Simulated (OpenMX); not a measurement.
LiO:

```xyz
2
Lattice="2.6716 0.0000 0.0000 0.0000 2.6716 0.0000 0.0000 0.0000 2.1319" Properties=species:S:1:pos:R:3 pbc="T T T"
O     1.3358    1.3358    1.0659
Li    0.0000    0.0000    0.0000
```

The cell comes from a database or a generator and needn't be the stable form of this composition.

- Program: OpenMX 3.8.5
- Task: single point
- Functional: PBE
- Potentials or basis: OpenMX 2013 PBE set, O6.0-s2p2d1, Li8.0-s3p2, grid cutoff 400 Ry
- k mesh: 11 × 11 × 13
- Occupations: fermi-dirac, width 0.05 eV
- Spin: no spin polarisation

On this cell: pressure -0.7 GPa; largest force under 0.003 eV/Å; band gap on the k mesh none (metal or under the smearing width).

The same run follows on a disturbed copy (atoms moved at random, drawn with an rms of 0.05 Å):

```
O Li
1.0
     2.67161    0.00000    0.00000
     0.00000    2.67161    0.00000
     0.00000    0.00000    2.13188
O Li
1 1
Cartesian
  1.3427 1.3011 1.0536
  0.0386 0.0438 -0.0383
```

What does the disturbed cell give?

The energy (extrapolated to zero smearing) moves by +2.9 meV/atom; pressure -0.4 GPa; largest force 0.120 eV/Å; band gap on the k mesh none (metal or under the smearing width).

Forces in eV/Å, atoms in the order of the input:
```
O    0.046  0.103 -0.038
Li  -0.047 -0.106  0.030
```

Caveats: the basis of atomic orbitals isn't converged, which shifts pressures, moduli and gaps; an odd number of electrons without spin polarisation forces a metal; a magnetic or distorted state may lie lower.

Of two timed runs behind this (PBE single point; inputs of 2 atoms), the shorter needed 1.8 min of wall time and the longer 1.9 min, on one thread of AMD EPYC 9R45 (Zen 5). Launch command: `openmx LiO.dat -nt 1 > LiO.std`. The hosts were shared, so the times are rough.
